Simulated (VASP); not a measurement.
Input of a VASP 6.6.1 run:

INCAR

```
PREC     = Accurate       # precision mode
ENCUT    = 520            # plane-wave cutoff, eV
EDIFF    = 1E-7           # SCF threshold, eV
ISMEAR   = -1             # smearing method
SIGMA    = 0.05           # smearing width, eV
LREAL    = False          # projectors in reciprocal space
LASPH    = True           # aspherical terms in the spheres
NELM     = 100            # most SCF steps
ALGO     = Normal         # electronic algorithm
ISIF     = 2              # what is computed and relaxed
LWAVE    = False          # write WAVECAR
LCHARG   = False          # write CHGCAR
GGA      = PS             # functional
NBANDS   = 26             # bands
```

The input KPOINTS:

```
Automatic mesh
0
Gamma
  7 7 7
```

The input POSCAR:

```
In2Au
1.0
    0.0000000000      3.2510000000      3.2510000000
    3.2510000000      0.0000000000      3.2510000000
    3.2510000000      3.2510000000      0.0000000000
Au In
1 2
Direct
    0.0038910000      0.0009070000      0.0052310000
    0.7458640000      0.7669230000      0.7428080000
    0.2472910000      0.2496020000      0.2384350000
```

Potentials or basis: VASP PAW PBE potentials, release 64 (Au, In_d).

Command:

```bash
$ cat potpaw_PBE.64/Au/POTCAR potpaw_PBE.64/In_d/POTCAR > POTCAR
$ mpirun -np 1 vasp_std > vasp.out
```

**Question.** Predict the band gap on the k mesh.

**Answer.** None (metal or under the smearing width).

**Question.** What does it give for the pressure?

**Answer.** 1.8 GPa.

Forces on the atoms (eV/Å):
```
Au  -0.197 -0.462 -0.068
In  -0.117  0.183 -0.147
In   0.314  0.279  0.215
```

Caveat: the PAW data sets were made with another functional, which shifts forces and pressure a little. Spin-orbit coupling is left out, which matters for the levels of Au.

Time and hardware: the PBEsol single point behind this (3 atoms in its input) took 1.7 min of wall time on one MPI rank of Intel Xeon 6975P-C (Granite Rapids). The host was shared with other jobs, which can slow a run.
